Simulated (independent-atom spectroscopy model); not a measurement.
KAg₂PS₄: microprobe k-ratios

Material: KAg₂PS₄, density 3.81 g/cm³ (from a cell in the Crystallography Open Database). Simulated microprobe data: single-scattering Monte Carlo (8000 tracks, Dirac elastic cross sections, Joy-Luo stopping), k-ratios against notional pure-element standards, absorption on the way out, no fluorescence or Coster-Kronig feeding. H to Be give no line.

Input settings:

```yaml
task: "epma"
elements: ["K", "Ag", "P", "S"]
counts: [1, 2, 1, 4]
density: 3.81   # g/cm^3
beam_energy: 15.0   # keV
take_off_angle: 40   # deg
```

Beam 15 keV at normal incidence, take-off angle 40°.

| line | mass share (%) | k-ratio | k / mass fraction | escaping fraction | mean depth (nm) |
| --- | --- | --- | --- | --- | --- |
| K Kα | 9.4 | 0.0914 | 0.97 | 0.87 | 410 |
| Ag Lα | 52.1 | 0.435 | 0.83 | 0.83 | 420 |
| P Kα | 7.5 | 0.0698 | 0.93 | 0.79 | 440 |
| S Kα | 31.0 | 0.302 | 0.97 | 0.82 | 440 |

Run: 0.69 s of CPU time on 1 thread of Intel(R) Xeon(R) Processor @ 2.60GHz (shared host), peak memory 0.87 GiB. The time includes the standards where they had not yet been cached.
